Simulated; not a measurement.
# Two states of GdSn₃

```xyz
8
Lattice="9.4844 0.0000 0.0000 0.0000 4.7422 0.0000 0.0000 0.0000 4.7422" Properties=species:S:1:pos:R:3 pbc="T T T"
Sn    0.0000    2.3711    2.3711
Sn    4.7422    2.3711    2.3711
Sn    2.3711    0.0000    2.3711
Sn    7.1133    0.0000    2.3711
Sn    2.3711    2.3711    0.0000
Sn    7.1133    2.3711    0.0000
Gd    0.0000    0.0000    0.0000
Gd    4.7422    0.0000    0.0000
```

The numbers come from plane-wave PAW DFT: PBE, with U_eff = 4.03 eV on Gd f (all-electron-ortho-atomic projectors), 420 eV, 2×4×4 Γ-centred k points, cold occupations (width 0.0387 eV). Nothing was relaxed.

State A: Gd7 up, Gd8 down (collinear spin). State B: Gd7 up, Gd8 up (collinear spin).

Q: Which state is lower, and how do they differ?

A: State A is lower by 5.1 meV an atom at zero smearing. So small a gap isn't resolved on this mesh where a state is a metal.

```csv
state,free energy (meV/atom),largest moment in a small sphere (μB),net moment (μB/cell),gap on mesh (eV),pressure (GPa),largest force (eV/Å)
A,0.0,7.16,0.00,metal,-0.3,0.00
B,5.1,7.09,14.11,metal,-0.3,0.00
```

Origin: a database entry at a rescaled volume. Caveats: the k mesh is coarse if the cell is a metal.

Of two timed runs behind this (inputs of 8 atoms), the shorter took 57 s of wall time and the longer 85 s, on one thread (processor not recorded). The program was a development build.
